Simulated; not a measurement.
Theory: DFT PBE, scalar-relativistic, plane waves, PAW. Settings: cutoff 420 eV, Γ-centred meshes spaced at most about 0.3 Å⁻¹, and about 0.25 Å⁻¹ or finer for metals (2π included), Gaussian smearing. No spin polarisation.

All energies are static (0 K, no zero-point motion).

Two forms of Zr₃AlN were relaxed alike.

A.

```
CELL_PARAMETERS angstrom
4.46324 0.00000 0.00000
0.00000 4.46324 0.00000
0.00000 0.00000 4.46324
ATOMIC_POSITIONS crystal
Zr 0.00000 0.50000 0.00000
Zr 0.00000 0.00000 0.50000
Zr 0.50000 0.00000 0.00000
Al 0.50000 0.50000 0.50000
N 0.00000 0.00000 0.00000
```

B.

```
CELL_PARAMETERS angstrom
1.68605 -5.78104 0.00000
1.68605 5.78104 0.00000
0.00000 0.00000 9.01002
ATOMIC_POSITIONS crystal
Zr 0.95543 0.04457 0.25000
Zr 0.04457 0.95543 0.75000
Zr 0.62655 0.37345 0.04230
Zr 0.37345 0.62655 0.95770
Zr 0.37345 0.62655 0.54230
Zr 0.62655 0.37345 0.45770
Al 0.74731 0.25269 0.75000
Al 0.25269 0.74731 0.25000
N 0.00000 0.00000 0.00000
N 0.00000 0.00000 0.50000
```

**Question.** Which is lower in energy, and by how much?

**Answer.** B is lower, by 112 meV/atom. A has the antiperovskite type, space group Pm-3m (No. 221), 17.8 Å³/atom and no gap on its mesh; B has space group Cmcm (No. 63), 17.6 Å³/atom and no gap. In A, Zr has 2 N at 2.23 Å, 4 Al at 3.16 Å and 8 Zr at 3.16 Å; around Al lie 12 Zr at 3.16 Å; N is surrounded by 6 Zr at 2.23 Å. In B, around Zr on a site of symmetry m2m lie 2 N at 2.31 Å, 2 Al at 2.89 Å and 10 Zr at 3.20–3.37 Å; Al has 8 Zr at 2.89–2.98 Å; N is surrounded by 6 Zr at 2.26–2.31 Å; 1 more site not described. Origin: A, invented; B, reached from a Materials Project cell. Shaken at random and relaxed again, B came back.

Cells without such a test can be saddle points.
